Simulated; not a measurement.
ZrO2 — quadrupolar parameters

The cell is a diffraction structure from the COD whose atoms were relaxed with PBE, the cell held.

Space group P4_2/nmc:1 (No. 137); a = 3.5961, c = 5.1770 Å.

| site | Wyckoff | site symmetry | x | y | z |
| --- | --- | --- | --- | --- | --- |
| Zr | 2a | -4m2 | 0.0000 | 0.0000 | 0.0000 |
| O | 4d | 2mm. | 0.0000 | 0.5000 | 0.2012 |

One atom of each set is listed.

Method: Kohn–Sham DFT, LDA, plane waves and PAW, scalar-relativistic, 420 eV cutoff, Γ-centred 8×8×6 k-points, Fermi–Dirac smearing 0.02 eV.

Conventions: |V_zz| ≥ |V_yy| ≥ |V_xx|, η = (V_xx − V_yy)/V_zz, C_Q = eQV_zz/h.

⁹¹Zr: I = 5/2, Q = -176.0 mb; ¹⁷O: I = 5/2, Q = -25.58 mb. Q values from Pyykkö, Mol. Phys. 116, 1328 (2018).

```tsv
site	atoms	first shell	V_zz (10²¹ V/m²)	η	C_Q (MHz)
Zr	2	8 O at 2.08–2.37 Å	5.31	0.00	-22.6
O	4	4 Zr at 2.08–2.37 Å	1.11	0.26	-0.687
```

An axis of threefold or higher order runs through Zr, so V_zz lies along it and η is zero.

At this cell the LDA pressure is -7 GPa, so with LDA the cell would shrink if it were relaxed. Without spin–orbit coupling (the program notes it for Zr) the gradients can shift by some per cent, and by up to a factor of two, as the program warns.

The run took 5 s of wall time (4.9 s of CPU time) and 0.48 GiB at its peak, on 1 thread of Intel Xeon 6975P-C (Granite Rapids) (x86_64; 16 cores open to the job, memory cap 3.0 GiB, no GPU), a shared host with a load of 0.6 a core.
